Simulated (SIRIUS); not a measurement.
The system is HgI2.

```
Hg I
1.0
     2.36680   -3.70415    0.00000
     2.36680    3.70415    0.00000
     0.00000    0.00000   13.94300
Hg I
2 4
Direct
  0.34140 0.65860 0.50390
  0.65860 0.34140 0.00390
  0.59310 0.40690 0.37110
  0.40690 0.59310 0.87110
  0.08940 0.91060 0.63680
  0.91060 0.08940 0.13680
```

Base run:

| Quantity | Value |
| --- | --- |
| Program | SIRIUS 7.12.0 |
| Functional | LDA |
| Potentials or basis | all-electron FP-LAPW |
| Cutoff | 177 eV |
| Basis | apw+lo standard |
| k mesh | 7 × 7 × 2 |
| Occupations | fermi-dirac, width 0.05 eV |
| Spin | no spin polarisation |

Its results: band gap on the k mesh 1.96 eV, indirect (least direct gap 2.09 eV); largest force 0.127 eV/Å.

Problem. The run is repeated on the same cell with these changes: functional from LDA to PBEsol. What comes out?

Solution. Band gap on the k mesh 2.03 eV, indirect (least direct gap 2.20 eV); largest force 0.098 eV/Å.

Caveats: spin-orbit coupling is left out, which moves the levels of the heavy elements.

A k mesh can miss the band edges.

Wall time of the runs with 6 atoms in the input: LDA band structure, 34 min; PBEsol band structure, 35 min. They ran on 2 threads of Arm Neoverse V1. Each time covers all that its run computed. The hosts were shared, so the times are rough.
